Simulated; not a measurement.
Input file:

```yaml
crystal:
  lattice:
    - [3.1830776023, 0.0, 0.0]
    - [-1.5915388012, 2.7566260658, 0.0]
    - [0.0, 0.0, 26.7969159374]
  atoms:
    - { symbol: "N", position: [0.3333333333, 0.6666666667, 0.3172006816] }
    - { symbol: Hf, position: [0.6666666667, 0.3333333333, 0.3656945453] }
    - { symbol: "N", position: [0.0, 0.0, 0.414188409] }
    - { symbol: Hf, position: [0.3333333333, 0.6666666667, 0.4632402669] }
    - { symbol: "N", position: [0.6666666667, 0.3333333333, 0.5076141085] }
    - { symbol: Hf, position: [0.0, 0.0, 0.5685910099] }
    - { symbol: "N", position: [0.3333333333, 0.6666666667, 0.5980476649] }
    - { symbol: F, position: [0.8333333333, 0.6666666667, 0.648799774] }
basis:
  ecutwfc: 420
kpoints:
  mp_grid: { grid: [9, 9, 1] }
hamiltonian:
  xc: pbesol
scf:
  occupations: { method: gaussian, width: 0.1 }
output:
  forces: true
  eigenvalues: true
  write_density: true
  write_potential: true
  elf: true
  volumetric_format: npy
relax:
  adjacent_minimum: "off"
  f_tol: 0.03
  max_steps: 70
  constraints: [{ sites: [0, 1, 2] }]
efield:
  axis: 3
  dipole_correction: true
  ramp_width: 0.04
```

Command:
```bash
dft run input.yaml --threads 2 --pin off --max-ram 5120MiB --backend cpu --events-out ev --progress --plain --runs-dir out
```

These are results of DFT PBEsol, scalar-relativistic, plane waves, PAW, not measurements.

From the run's log, abridged (iterations and final results):

```
SCF iter   1: F=—  HF=-49114.225117 eV  |F-HF|=—  |Δ(HF+E_count)|=         —  Δρ=1.48e-2  dr2=8.46e-1  ethr=1.77e-3  p=-0.078 e·Å  D=-6.02e-2 V/Å  ΔV_dip=1.61 eV  dr2_dipole=1.92e-2  V_vac-E_F(+/−)=10.06/8.45 eV  ⟨swp⟩=7.3  Hψ=6980  notcnv=0  defer=33
efield: sawtooth ramp at fractional position 0.9630 (placed from the atoms, in the widest stretch of the axis that holds none; the zero of the levels goes with the place), width 0.0400; the density the first Hamiltonian is built on has a dipole p = -0.078 e·Å; the dipole correction subtracts the counter field D = -6.02e-2 V/Å, which shifts the + side's vacuum level by +1.61 eV against the − side's; the planar-averaged density in the ramp window peaks in size at 1.5e-5 e/Å³
SCF iter   2: F=—  HF=-49114.129381 eV  |F-HF|=—  |Δ(HF+E_count)|=   9.57e-2  Δρ=9.91e-3  dr2=7.04e-1  ethr=8.06e-4  p=-0.059 e·Å  D=-4.50e-2 V/Å  ΔV_dip=1.21 eV  dr2_dipole=2.68e-1  V_vac-E_F(+/−)=9.49/8.28 eV  ⟨swp⟩=2.8  Hψ=3067  notcnv=0  defer=103
SCF iter   3: F=—  HF=-49114.098447 eV  |F-HF|=—  |Δ(HF+E_count)|=   3.09e-2  Δρ=2.43e-3  dr2=7.89e-2  ethr=6.71e-4  p=-0.062 e·Å  D=-4.80e-2 V/Å  ΔV_dip=1.29 eV  dr2_dipole=2.50e-3  V_vac-E_F(+/−)=9.52/8.23 eV  ⟨swp⟩=2.0  Hψ=1941  notcnv=0  defer=103
SCF iter   4: F=—  HF=-49114.096018 eV  |F-HF|=—  |Δ(HF+E_count)|=   2.43e-3  Δρ=1.90e-3  dr2=9.78e-3  ethr=7.52e-5  p=-0.062 e·Å  D=-4.76e-2 V/Å  ΔV_dip=1.28 eV  dr2_dipole=2.52e-3  V_vac-E_F(+/−)=9.51/8.24 eV  ⟨swp⟩=2.1  Hψ=2611  notcnv=0  defer=103
SCF iter   5: F=—  HF=-49114.095636 eV  |F-HF|=—  |Δ(HF+E_count)|=   3.82e-4  Δρ=9.38e-4  dr2=4.55e-3  ethr=9.31e-6  p=-0.063 e·Å  D=-4.82e-2 V/Å  ΔV_dip=1.29 eV  dr2_dipole=1.63e-3  V_vac-E_F(+/−)=9.50/8.21 eV  ⟨swp⟩=2.0  Hψ=1974  notcnv=0  defer=102
SCF iter   6: F=—  HF=-49114.095847 eV  |F-HF|=—  |Δ(HF+E_count)|=   2.12e-4  Δρ=6.30e-4  dr2=2.16e-3  ethr=4.33e-6  p=-0.063 e·Å  D=-4.84e-2 V/Å  ΔV_dip=1.30 eV  dr2_dipole=8.02e-4  V_vac-E_F(+/−)=9.49/8.20 eV  ⟨swp⟩=1.0  Hψ=1476  notcnv=0  defer=102
SCF iter   7: F=—  HF=-49114.095934 eV  |F-HF|=—  |Δ(HF+E_count)|=   8.66e-5  Δρ=2.49e-4  dr2=2.34e-4  ethr=2.06e-6  p=-0.063 e·Å  D=-4.88e-2 V/Å  ΔV_dip=1.31 eV  dr2_dipole=1.39e-5  V_vac-E_F(+/−)=9.50/8.19 eV  ⟨swp⟩=1.9  Hψ=1538  notcnv=0  defer=102
SCF iter   8: F=—  HF=-49114.096009 eV  |F-HF|=—  |Δ(HF+E_count)|=   7.54e-5  Δρ=1.74e-4  dr2=1.13e-4  ethr=2.23e-7  p=-0.063 e·Å  D=-4.88e-2 V/Å  ΔV_dip=1.31 eV  dr2_dipole=5.17e-6  V_vac-E_F(+/−)=9.50/8.19 eV  ⟨swp⟩=2.0  Hψ=2585  notcnv=0  defer=102
SCF iter   9: F=-49114.096008 eV  HF=-49114.096012 eV  |F-HF|=4.33e-6  |Δ(HF+E_count)|=   2.82e-6  Δρ=7.62e-5  dr2=1.77e-5  ethr=2.14e-8  p=-0.063 e·Å  D=-4.88e-2 V/Å  ΔV_dip=1.31 eV  dr2_dipole=1.20e-6  V_vac-E_F(+/−)=9.50/8.19 eV  ⟨swp⟩=24.0  Hψ=20618  notcnv=0
SCF 1 converged in 9 iterations: F = -49114.096008 eV  dr2 = 1.77e-5
relax step   1: F+E_penalty+E_count = -49114.09600799 eV  Δ(F+E_penalty+E_count) = +0.000e0 eV  max|allowed force component| = 1.378e0 eV/Å  Δτ_max = 0.0000 Å  (9 SCF iters, dr2 threshold 2.25e-5 eV, accepted)
Initial density: handed on by an earlier stage of this run
Initial wavefunctions: those handed on with the density
SCF iter   1: F=—  HF=-49114.412826 eV  |F-HF|=—  |Δ(HF+E_count)|=         —  Δρ=1.80e-2  dr2=6.29e0  ethr=3.10e-3  p=-0.063 e·Å  D=-4.88e-2 V/Å  ΔV_dip=1.31 eV  dr2_dipole=2.72e0  V_vac-E_F(+/−)=9.59/8.28 eV  ⟨swp⟩=4.0  Hψ=3447  notcnv=0  defer=101
efield: sawtooth ramp at fractional position 0.9630 (handed on by an earlier solve), width 0.0400; the density the first Hamiltonian is built on has a dipole p = -0.063 e·Å; the dipole correction subtracts the counter field D = -4.88e-2 V/Å, which shifts the + side's vacuum level by +1.31 eV against the − side's; the planar-averaged density in the ramp window peaks in size at 8.2e-7 e/Å³
SCF iter   2: F=—  HF=-49114.338118 eV  |F-HF|=—  |Δ(HF+E_count)|=   7.47e-2  Δρ=4.36e-3  dr2=1.49e-1  ethr=3.10e-3  p=-0.065 e·Å  D=-4.98e-2 V/Å  ΔV_dip=1.34 eV  dr2_dipole=6.00e-2  V_vac-E_F(+/−)=9.58/8.25 eV  ⟨swp⟩=1.8  Hψ=1857  notcnv=0  defer=105
SCF iter   3: F=—  HF=-49114.350889 eV  |F-HF|=—  |Δ(HF+E_count)|=   1.28e-2  Δρ=1.83e-3  dr2=3.19e-2  ethr=1.42e-4  p=-0.064 e·Å  D=-4.96e-2 V/Å  ΔV_dip=1.33 eV  dr2_dipole=9.88e-3  V_vac-E_F(+/−)=9.55/8.22 eV  ⟨swp⟩=2.0  Hψ=2610  notcnv=0  defer=108
SCF iter   4: F=—  HF=-49114.349797 eV  |F-HF|=—  |Δ(HF+E_count)|=   1.09e-3  Δρ=5.18e-4  dr2=6.18e-3  ethr=3.04e-5  p=-0.064 e·Å  D=-4.90e-2 V/Å  ΔV_dip=1.31 eV  dr2_dipole=2.32e-3  V_vac-E_F(+/−)=9.54/8.23 eV  ⟨swp⟩=2.0  Hψ=2096  notcnv=0  defer=107
SCF iter   5: F=—  HF=-49114.350034 eV  |F-HF|=—  |Δ(HF+E_count)|=   2.36e-4  Δρ=2.36e-4  dr2=3.62e-4  ethr=5.88e-6  p=-0.064 e·Å  D=-4.89e-2 V/Å  ΔV_dip=1.31 eV  dr2_dipole=5.41e-5  V_vac-E_F(+/−)=9.54/8.23 eV  ⟨swp⟩=1.8  Hψ=1901  notcnv=0  defer=107
SCF iter   6: F=—  HF=-49114.349992 eV  |F-HF|=—  |Δ(HF+E_count)|=   4.17e-5  Δρ=1.92e-4  dr2=1.22e-4  ethr=3.44e-7  p=-0.063 e·Å  D=-4.88e-2 V/Å  ΔV_dip=1.31 eV  dr2_dipole=5.66e-7  V_vac-E_F(+/−)=9.54/8.23 eV  ⟨swp⟩=2.1  Hψ=2272  notcnv=0  defer=107
SCF iter   7: F=—  HF=-49114.350020 eV  |F-HF|=—  |Δ(HF+E_count)|=   2.77e-5  Δρ=1.56e-4  dr2=8.73e-5  ethr=9.52e-8  p=-0.063 e·Å  D=-4.88e-2 V/Å  ΔV_dip=1.31 eV  dr2_dipole=1.48e-5  V_vac-E_F(+/−)=9.54/8.23 eV  ⟨swp⟩=23.8  Hψ=21622  notcnv=0
SCF iter   8: F=—  HF=-49114.350039 eV  |F-HF|=—  |Δ(HF+E_count)|=   1.90e-5  Δρ=1.02e-4  dr2=3.60e-5  ethr=8.32e-8  p=-0.063 e·Å  D=-4.87e-2 V/Å  ΔV_dip=1.31 eV  dr2_dipole=6.32e-6  V_vac-E_F(+/−)=9.54/8.23 eV  ⟨swp⟩=16.2  Hψ=19985  notcnv=0
SCF iter   9: F=-49114.350057 eV  HF=-49114.350059 eV  |F-HF|=2.50e-6  |Δ(HF+E_count)|=   2.06e-5  Δρ=4.33e-5  dr2=6.73e-6  ethr=3.43e-8  p=-0.063 e·Å  D=-4.87e-2 V/Å  ΔV_dip=1.30 eV  dr2_dipole=8.17e-7  V_vac-E_F(+/−)=9.54/8.23 eV  ⟨swp⟩=16.0  Hψ=19861  notcnv=0
SCF 2 converged in 9 iterations: F = -49114.350057 eV  dr2 = 6.73e-6
relax step   2: F+E_penalty+E_count = -49114.35005692 eV  Δ(F+E_penalty+E_count) = -2.540e-1 eV  max|allowed force component| = 1.213e0 eV/Å  Δτ_max = 0.1948 Å  (9 SCF iters, dr2 threshold 1.00e-4 eV, accepted)
SCF iter   1: F=—  HF=-49114.656108 eV  |F-HF|=—  |Δ(HF+E_count)|=         —  Δρ=2.56e-2  dr2=1.30e1  ethr=3.10e-3  p=-0.063 e·Å  D=-4.87e-2 V/Å  ΔV_dip=1.30 eV  dr2_dipole=5.57e0  V_vac-E_F(+/−)=9.65/8.35 eV  ⟨swp⟩=4.0  Hψ=3817  notcnv=0  defer=71
efield: sawtooth ramp at fractional position 0.9630 (handed on by an earlier solve), width 0.0400; the density the first Hamiltonian is built on has a dipole p = -0.063 e·Å; the dipole correction subtracts the counter field D = -4.87e-2 V/Å, which shifts the + side's vacuum level by +1.30 eV against the − side's; the planar-averaged density in the ramp window peaks in size at 2.1e-7 e/Å³
SCF iter   2: F=—  HF=-49114.512565 eV  |F-HF|=—  |Δ(HF+E_count)|=   1.44e-1  Δρ=5.80e-3  dr2=2.00e-1  ethr=3.10e-3  p=-0.056 e·Å  D=-4.30e-2 V/Å  ΔV_dip=1.15 eV  dr2_dipole=7.25e-2  V_vac-E_F(+/−)=9.43/8.27 eV  ⟨swp⟩=2.0  Hψ=1912  notcnv=0  defer=94
   ...
SCF iter   3: F=—  HF=-49114.701507 eV  |F-HF|=—  |Δ(HF+E_count)|=   3.86e-5  Δρ=9.12e-4  dr2=1.87e-3  ethr=9.72e-6  p=-0.075 e·Å  D=-5.74e-2 V/Å  ΔV_dip=1.54 eV  dr2_dipole=4.84e-5  V_vac-E_F(+/−)=9.87/8.33 eV  ⟨swp⟩=2.3  Hψ=2602  notcnv=0  defer=114
SCF iter   4: F=—  HF=-49114.701075 eV  |F-HF|=—  |Δ(HF+E_count)|=   4.32e-4  Δρ=3.00e-4  dr2=4.21e-4  ethr=1.78e-6  p=-0.075 e·Å  D=-5.74e-2 V/Å  ΔV_dip=1.54 eV  dr2_dipole=4.40e-5  V_vac-E_F(+/−)=9.87/8.33 eV  ⟨swp⟩=3.0  Hψ=3562  notcnv=0  defer=114
SCF iter   5: F=—  HF=-49114.701094 eV  |F-HF|=—  |Δ(HF+E_count)|=   1.86e-5  Δρ=1.91e-4  dr2=2.21e-4  ethr=4.01e-7  p=-0.075 e·Å  D=-5.73e-2 V/Å  ΔV_dip=1.54 eV  dr2_dipole=3.22e-5  V_vac-E_F(+/−)=9.87/8.34 eV  ⟨swp⟩=2.0  Hψ=2397  notcnv=0  defer=114
SCF iter   6: F=—  HF=-49114.701133 eV  |F-HF|=—  |Δ(HF+E_count)|=   3.86e-5  Δρ=9.86e-5  dr2=6.03e-5  ethr=2.11e-7  p=-0.075 e·Å  D=-5.73e-2 V/Å  ΔV_dip=1.54 eV  dr2_dipole=4.51e-7  V_vac-E_F(+/−)=9.87/8.34 eV  ⟨swp⟩=2.0  Hψ=1636  notcnv=0  defer=114
SCF iter   7: F=—  HF=-49114.700836 eV  |F-HF|=—  |Δ(HF+E_count)|=   2.96e-4  Δρ=3.29e-5  dr2=5.51e-6  ethr=5.74e-8  p=-0.075 e·Å  D=-5.74e-2 V/Å  ΔV_dip=1.54 eV  dr2_dipole=3.13e-7  V_vac-E_F(+/−)=9.87/8.34 eV  ⟨swp⟩=2.2  Hψ=2417  notcnv=0  defer=114
SCF iter   8: F=—  HF=-49114.700842 eV  |F-HF|=—  |Δ(HF+E_count)|=   5.96e-6  Δρ=1.63e-5  dr2=9.46e-7  ethr=5.25e-9  p=-0.075 e·Å  D=-5.74e-2 V/Å  ΔV_dip=1.54 eV  dr2_dipole=2.87e-9  V_vac-E_F(+/−)=9.87/8.34 eV  ⟨swp⟩=2.1  Hψ=2504  notcnv=0  defer=114
SCF iter   9: F=—  HF=-49114.700843 eV  |F-HF|=—  |Δ(HF+E_count)|=   8.95e-7  Δρ=1.25e-5  dr2=6.47e-7  ethr=9.01e-10  p=-0.075 e·Å  D=-5.74e-2 V/Å  ΔV_dip=1.54 eV  dr2_dipole=3.61e-10  V_vac-E_F(+/−)=9.87/8.33 eV  ⟨swp⟩=2.1  Hψ=2399  notcnv=0  defer=114
SCF iter  10: F=—  HF=-49114.700843 eV  |F-HF|=—  |Δ(HF+E_count)|=   9.36e-8  Δρ=1.08e-5  dr2=4.37e-7  ethr=6.16e-10  p=-0.075 e·Å  D=-5.74e-2 V/Å  ΔV_dip=1.54 eV  dr2_dipole=1.20e-8  V_vac-E_F(+/−)=9.87/8.33 eV  ⟨swp⟩=1.4  Hψ=1752  notcnv=0  defer=114
SCF iter  11: F=—  HF=-49114.700843 eV  |F-HF|=—  |Δ(HF+E_count)|=   1.44e-7  Δρ=8.24e-6  dr2=2.38e-7  ethr=4.16e-10  p=-0.075 e·Å  D=-5.74e-2 V/Å  ΔV_dip=1.54 eV  dr2_dipole=1.16e-9  V_vac-E_F(+/−)=9.87/8.33 eV  ⟨swp⟩=1.8  Hψ=1642  notcnv=0  defer=114
SCF iter  12: F=-49114.700844 eV  HF=-49114.700843 eV  |F-HF|=2.23e-7  |Δ(HF+E_count)|=   1.88e-7  Δρ=5.59e-6  dr2=9.57e-8  ethr=9.52e-11  p=-0.075 e·Å  D=-5.74e-2 V/Å  ΔV_dip=1.54 eV  dr2_dipole=4.93e-10  V_vac-E_F(+/−)=9.87/8.33 eV  ⟨swp⟩=19.8  Hψ=16438  notcnv=0
SCF 7 converged in 12 iterations: F = -49114.700844 eV  dr2 = 9.57e-8
relax step   7: F+E_penalty+E_count = -49114.70084370 eV  Δ(F+E_penalty+E_count) = +1.706e-3 eV  max|allowed force component| = 2.493e-1 eV/Å  Δτ_max = 0.0449 Å  (12 SCF iters, rejected (line search))
SCF iter   1: F=—  HF=-49114.704654 eV  |F-HF|=—  |Δ(HF+E_count)|=         —  Δρ=2.06e-3  dr2=2.47e-2  ethr=1.66e-4  p=-0.075 e·Å  D=-5.74e-2 V/Å  ΔV_dip=1.54 eV  dr2_dipole=8.84e-3  V_vac-E_F(+/−)=9.87/8.33 eV  ⟨swp⟩=2.0  Hψ=3138  notcnv=0  defer=109
efield: sawtooth ramp at fractional position 0.9630 (handed on by an earlier solve), width 0.0400; the density the first Hamiltonian is built on has a dipole p = -0.075 e·Å; the dipole correction subtracts the counter field D = -5.74e-2 V/Å, which shifts the + side's vacuum level by +1.54 eV against the − side's; the planar-averaged density in the ramp window peaks in size at 3.9e-7 e/Å³
SCF iter   2: F=—  HF=-49114.703181 eV  |F-HF|=—  |Δ(HF+E_count)|=   1.47e-3  Δρ=9.14e-4  dr2=4.59e-3  ethr=2.36e-5  p=-0.075 e·Å  D=-5.77e-2 V/Å  ΔV_dip=1.54 eV  dr2_dipole=1.56e-3  V_vac-E_F(+/−)=9.86/8.32 eV  ⟨swp⟩=2.0  Hψ=2418  notcnv=0  defer=109
SCF iter   3: F=—  HF=-49114.703230 eV  |F-HF|=—  |Δ(HF+E_count)|=   4.88e-5  Δρ=5.36e-4  dr2=8.07e-4  ethr=4.37e-6  p=-0.075 e·Å  D=-5.75e-2 V/Å  ΔV_dip=1.54 eV  dr2_dipole=3.08e-5  V_vac-E_F(+/−)=9.86/8.32 eV  ⟨swp⟩=2.5  Hψ=2987  notcnv=0  defer=109
SCF iter   4: F=—  HF=-49114.703101 eV  |F-HF|=—  |Δ(HF+E_count)|=   1.28e-4  Δρ=2.26e-4  dr2=2.38e-4  ethr=7.69e-7  p=-0.075 e·Å  D=-5.75e-2 V/Å  ΔV_dip=1.54 eV  dr2_dipole=1.51e-5  V_vac-E_F(+/−)=9.86/8.32 eV  ⟨swp⟩=2.5  Hψ=3089  notcnv=0  defer=109
SCF iter   5: F=—  HF=-49114.703108 eV  |F-HF|=—  |Δ(HF+E_count)|=   6.21e-6  Δρ=1.58e-4  dr2=1.40e-4  ethr=2.27e-7  p=-0.075 e·Å  D=-5.75e-2 V/Å  ΔV_dip=1.54 eV  dr2_dipole=1.52e-5  V_vac-E_F(+/−)=9.86/8.32 eV  ⟨swp⟩=2.0  Hψ=2226  notcnv=0  defer=109
SCF iter   6: F=—  HF=-49114.703137 eV  |F-HF|=—  |Δ(HF+E_count)|=   2.92e-5  Δρ=7.05e-5  dr2=2.70e-5  ethr=1.33e-7  p=-0.075 e·Å  D=-5.75e-2 V/Å  ΔV_dip=1.54 eV  dr2_dipole=1.24e-7  V_vac-E_F(+/−)=9.86/8.32 eV  ⟨swp⟩=2.0  Hψ=1824  notcnv=0  defer=109
SCF iter   7: F=—  HF=-49114.702855 eV  |F-HF|=—  |Δ(HF+E_count)|=   2.81e-4  Δρ=2.63e-5  dr2=2.59e-6  ethr=2.57e-8  p=-0.075 e·Å  D=-5.75e-2 V/Å  ΔV_dip=1.54 eV  dr2_dipole=1.62e-9  V_vac-E_F(+/−)=9.86/8.32 eV  ⟨swp⟩=2.2  Hψ=2532  notcnv=0  defer=109
SCF iter   8: F=—  HF=-49114.702859 eV  |F-HF|=—  |Δ(HF+E_count)|=   3.78e-6  Δρ=1.59e-5  dr2=9.31e-7  ethr=2.46e-9  p=-0.075 e·Å  D=-5.75e-2 V/Å  ΔV_dip=1.54 eV  dr2_dipole=4.21e-10  V_vac-E_F(+/−)=9.86/8.32 eV  ⟨swp⟩=2.1  Hψ=2162  notcnv=0  defer=109
SCF iter   9: F=—  HF=-49114.702860 eV  |F-HF|=—  |Δ(HF+E_count)|=   6.04e-7  Δρ=1.25e-5  dr2=6.34e-7  ethr=8.87e-10  p=-0.075 e·Å  D=-5.75e-2 V/Å  ΔV_dip=1.54 eV  dr2_dipole=4.22e-12  V_vac-E_F(+/−)=9.86/8.32 eV  ⟨swp⟩=2.0  Hψ=1989  notcnv=0  defer=109
SCF iter  10: F=—  HF=-49114.702860 eV  |F-HF|=—  |Δ(HF+E_count)|=   1.05e-7  Δρ=1.04e-5  dr2=4.01e-7  ethr=6.04e-10  p=-0.075 e·Å  D=-5.75e-2 V/Å  ΔV_dip=1.54 eV  dr2_dipole=9.21e-9  V_vac-E_F(+/−)=9.86/8.32 eV  ⟨swp⟩=1.0  Hψ=1498  notcnv=0  defer=109
SCF iter  11: F=—  HF=-49114.702860 eV  |F-HF|=—  |Δ(HF+E_count)|=   2.76e-7  Δρ=7.91e-6  dr2=1.92e-7  ethr=3.82e-10  p=-0.075 e·Å  D=-5.75e-2 V/Å  ΔV_dip=1.54 eV  dr2_dipole=1.10e-9  V_vac-E_F(+/−)=9.86/8.32 eV  ⟨swp⟩=2.2  Hψ=2024  notcnv=0  defer=109
SCF iter  12: F=-49114.702861 eV  HF=-49114.702860 eV  |F-HF|=1.85e-7  |Δ(HF+E_count)|=   1.93e-7  Δρ=5.03e-6  dr2=7.97e-8  ethr=9.52e-11  p=-0.075 e·Å  D=-5.75e-2 V/Å  ΔV_dip=1.54 eV  dr2_dipole=3.61e-9  V_vac-E_F(+/−)=9.86/8.32 eV  ⟨swp⟩=20.6  Hψ=16010  notcnv=0
SCF 8 converged in 12 iterations: F = -49114.702861 eV  dr2 = 7.97e-8
relax step   8: F+E_penalty+E_count = -49114.70286060 eV  Δ(F+E_penalty+E_count) = -3.104e-4 eV  max|allowed force component| = 4.880e-3 eV/Å  Δτ_max = 0.0225 Å  (12 SCF iters, accepted)
WARN: The output density's exchange-correlation potential varies sharply where the density is thin. Do not read a vacuum level from v_tot or v_xc, or from such a field of the output density. On a cell that repeats whose density bears no net charge and no dipole along the vacuum's axis use v_es (v_loc + v_h of the components); under efield.dipole_correction with no amplitude use v_es + v_field, which holds any external_charges[].barrier, or the levels of the report's work_function block, which leave it out; under a non-zero efield.amplitude the vacuum is tilted and has no level; on a cell that repeats and bears such a dipole with no correction it is tilted too, and efield.dipole_correction wi ...
SCF converged after 12 iterations
Free energy (F): -49114.702861 eV
Harris-Foulkes:  -49114.702860 eV  (|F-HF|=1.85e-7)
Internal energy: -49114.653609 eV  (E = F + TS)
E sigma→0 (E₀):  -49114.678235 eV
Entropy (-TS):   -0.049251 eV (-6.156 meV/atom)
Fermi energy:    0.936375 eV
Dipole field:    D = -0.057587 V/Å  (p = -0.074829 e·Å, saw-weighted, corrected)
Work function:   Φ+ = 9.8647 eV   Φ− = 8.3215 eV
Levels:          The Fermi level and band energies are counted from a zero that moves with the ramp; work functions are not
--- Per-component energies (eV) ---
  E_band       = -1500.247527
  E_kinetic    = 2003.310610
  E_local      = -238253.714602  (includes V_loc(G=0)·N_el)
  E_nonlocal   = -3451.997780
  E_hartree    = 117649.806990
  E_xc         = -1212.416022
  E_vxc        = -1206.718272  (∫ρ·V_xc dr)
  E_paw        = -21107.832232  (= ΣΔE_a)
  E_vpaw       = 4110.045044  (= ΣTr[D̂ρ^β])
  E_aug_tail   = 0.002379  (compensation charges beyond the density's cutoff)
  E_efield     = 0.002155  (sawtooth field / dipole correction)
  E_vefield    = -0.845209  (∫n·V_field dr)
  E_ewald      = 95254.276780
  E_core_change = 3.908113  (= ΣΔE_core)
  E_smearing   = -0.049251  (= −TS)
--- Forces (eV/Å), atoms counted from 1 ---
  atom   1  N      0.00000000    -0.00048478     4.78314946
  atom   2  Hf     0.00000000    -0.00030039    -6.27304941
  atom   3  N      0.00000000    -0.00774574     1.48553759
  atom   4  Hf     0.00000000     0.00074824     0.00488031
  atom   5  N      0.00000000     0.00009274    -0.00027269
  atom   6  Hf     0.00000000     0.00397780    -0.00023029
  atom   7  N      0.00000000    -0.00091710     0.00037848
  atom   8  F      0.00000000     0.00460788    -0.00058064
--- Band table (eV; the first three rows and the last of 25) ---
  k-point 0: bands = ["-61.2547", "-60.0236", "-59.1053", "-30.2430", "-29.7193", "-29.7186", "-28.8518", "-28.4632", "-28.4631", "-28.2273", "-27.7684", "-27.7684", "-19.5536", "-15.1196", "-13.7673", "-12.6726", "-11.1821", "-11.1625", "-11.1574", "-11.1574", "-11.1117", "-11.1115", "-11.0643", "-10.8988", "-9.9659", "-9.9549", "-9.9549", "-9.9111", "-9.9111", "-9.8793", "-9.7883", "-8.9713", "-8.9712", "-8.9619", "-8.9039", "-8.9038", "-8.8494", "-8.7583", "-5.4845", "-3.9458", "-3.9441", "-3.0055", "-2.9308", "-2.9255", "-2.4526", "-1.6318", "-1.6313", "-0.4489", "-0.4474", "-0.0269", "0.6461", "1.1048", "1.1051", "2.6344", "2.6346", "2.7842", "4.6140", "4.8592", "4.8594", "5.4826", "6.0 ...
  k-point 1: bands = ["-61.2495", "-60.0186", "-59.0992", "-30.2204", "-29.8179", "-29.7394", "-28.8343", "-28.5524", "-28.4819", "-28.2136", "-27.8923", "-27.7941", "-19.5344", "-14.9070", "-13.6906", "-12.5582", "-11.1726", "-11.1579", "-11.1521", "-11.1226", "-11.1128", "-11.1098", "-11.0735", "-10.9173", "-9.9622", "-9.9502", "-9.9496", "-9.9170", "-9.9123", "-9.8878", "-9.7962", "-8.9738", "-8.9668", "-8.9568", "-8.9107", "-8.9053", "-8.8615", "-8.7407", "-5.4161", "-4.0994", "-3.8186", "-3.3374", "-2.7759", "-2.7528", "-2.4927", "-1.8326", "-1.7115", "-0.7517", "-0.4126", "-0.1277", "0.6068", "0.8972", "1.0012", "2.3218", "3.0817", "3.2412", "4.6181", "4.9227", "4.9710", "5.7288", "5.9 ...
  k-point 2: bands = ["-61.2365", "-60.0061", "-59.0839", "-30.1646", "-30.0569", "-29.7898", "-28.7975", "-28.7662", "-28.5290", "-28.2380", "-28.1321", "-27.8586", "-19.4861", "-14.4088", "-13.6019", "-12.2182", "-11.1517", "-11.1441", "-11.1389", "-11.1306", "-11.1165", "-11.0940", "-11.0507", "-10.8792", "-9.9521", "-9.9386", "-9.9350", "-9.9278", "-9.9178", "-9.9050", "-9.8028", "-8.9779", "-8.9582", "-8.9467", "-8.9206", "-8.9103", "-8.8842", "-8.7203", "-5.1924", "-4.5232", "-3.7258", "-3.5999", "-3.1422", "-2.5907", "-2.4981", "-1.7937", "-1.7412", "-1.0109", "-0.6823", "-0.2484", "0.5476", "0.7835", "0.8302", "1.9190", "3.7441", "3.7607", "4.5143", "5.4433", "5.6686", "5.9512", "6.1 ...
  k-point 24: bands = ["-61.2151", "-59.9855", "-59.0587", "-30.3275", "-30.0702", "-29.9781", "-29.0162", "-28.7347", "-28.6979", "-28.5598", "-28.0963", "-28.0838", "-19.4076", "-13.8578", "-13.4340", "-11.5628", "-11.1468", "-11.1347", "-11.1282", "-11.1278", "-11.1079", "-11.0967", "-11.0417", "-10.6340", "-9.9477", "-9.9393", "-9.9329", "-9.9281", "-9.9083", "-9.8983", "-9.7644", "-8.9970", "-8.9576", "-8.9325", "-8.9196", "-8.9134", "-8.9035", "-8.7530", "-5.1829", "-4.7112", "-4.0608", "-3.6794", "-3.5304", "-2.8982", "-2.5196", "-1.8203", "-1.6996", "-1.1135", "-0.8328", "0.1831", "0.3157", "0.5828", "0.9623", "2.6222", "3.0795", "4.9650", "5.0960", "5.7157", "6.0270", "6.6844", "7.3 ...
--- Relaxed structure (8 steps of the walk, 7 accepted, 0 SCFs on fresh bases) ---
  F+E_penalty+E_count = -49114.70286060 eV   max|allowed force component| = 4.880e-3 eV/Å
  atoms:
    - { symbol: N, position: [0.33333333, 0.6666666667, 0.3172006816] }
    - { symbol: Hf, position: [0.66666666, 0.33333333, 0.3656945453] }
    - { symbol: N, position: [0.0, 0.0, 0.41418840] }
    - { symbol: Hf, position: [0.33307656, 0.66615313, 0.46564941] }
    - { symbol: N, position: [0.66633387, 0.33266774, 0.50622548] }
    - { symbol: Hf, position: [-0.00100315, -0.00200630, 0.57185586] }
    - { symbol: N, position: [0.33228088, 0.66456177, 0.59291645] }
    - { symbol: F, position: [0.99759211, 0.99518422, 0.64695191] }
```

The relaxation met its thresholds.

Time: 110 s on 2 threads of Intel(R) Xeon(R) 6975P-C (Granite Rapids), with other jobs on the host, peak memory 0.73 GiB.

Spin–orbit coupling is left out, which can shift energies with elements as heavy as these. Spin polarisation was left out, and a magnetic state may lie lower.